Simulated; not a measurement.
# Ca5P8: Ca-43 NMR of the central transition

Cell: a computed structure from the Materials Project (it need not be an observed phase), atoms as given.

Space group C2/m (No. 12); a = 6.9146, b = 11.9011, c = 7.4959 Å, β = 108.15°.

| site | Wyckoff | site symmetry | x | y | z |
| --- | --- | --- | --- | --- | --- |
| Ca1 | 2d | 2/m | 0.5000 | 0.0000 | 0.5000 |
| Ca2 | 4h | 2 | 0.5000 | 0.6754 | 0.5000 |
| Ca4 | 4g | 2 | 0.5000 | 0.1654 | 0.0000 |
| P6 | 4i | m | 0.2207 | 0.0000 | 0.7579 |
| P8 | 8j | 1 | 0.7692 | 0.1520 | 0.7603 |
| P12 | 4i | m | 0.9478 | 0.0000 | 0.8370 |

One atom of each set is listed; the run and its k-mesh use a cell of 13 atoms with edges of 6.88, 6.88, 7.50 Å.

Method: Kohn–Sham DFT, r2SCAN, plane waves and PAW, scalar-relativistic, 500 eV cutoff, Γ-centred 6×6×5 k-points, Fermi–Dirac smearing 0.05 eV.

Ca-43 has I = 7/2 and Q = -40.80 mb (Pyykkö 2018); at 21.1 T its Larmor frequency is ν₀ = 60.5 MHz. Only the quadrupole interaction is simulated: positions count from each site's isotropic chemical shift, and J coupling is left out, as are shift anisotropy and dipolar coupling, which fast spinning averages.

The Ca sites: Ca1 (1 atom; 8 P at 2.88–3.33 Å); Ca2 (2 atoms; 8 P at 2.89–3.38 Å); Ca4 (2 atoms; 6 P at 2.95–2.97 Å).

Fitted components of the simulated spectrum:

```csv
component,|C_Q| (MHz),η
A,0.178,0.02
B,2.12,0.01
C,4.25,0.08
```

**Question.** Which site most likely gives which component?

**Answer.** By the calculation, A is Ca4, B is Ca2, C is Ca1. Like point charges on the first shell alone (each adding as 1/d³) would give the same order, so the shape of the shell goes a long way to explain it.

Cost: the run behind this (13 atoms in its input) took 3.3 min (wall time) on one thread of Arm Neoverse V1. The command was `dft run input.yaml --threads 1 --pin off --max-ram 2560MiB --backend cpu --events-out ev --progress --plain --runs-dir out`. The host was shared, and the program was a development build.
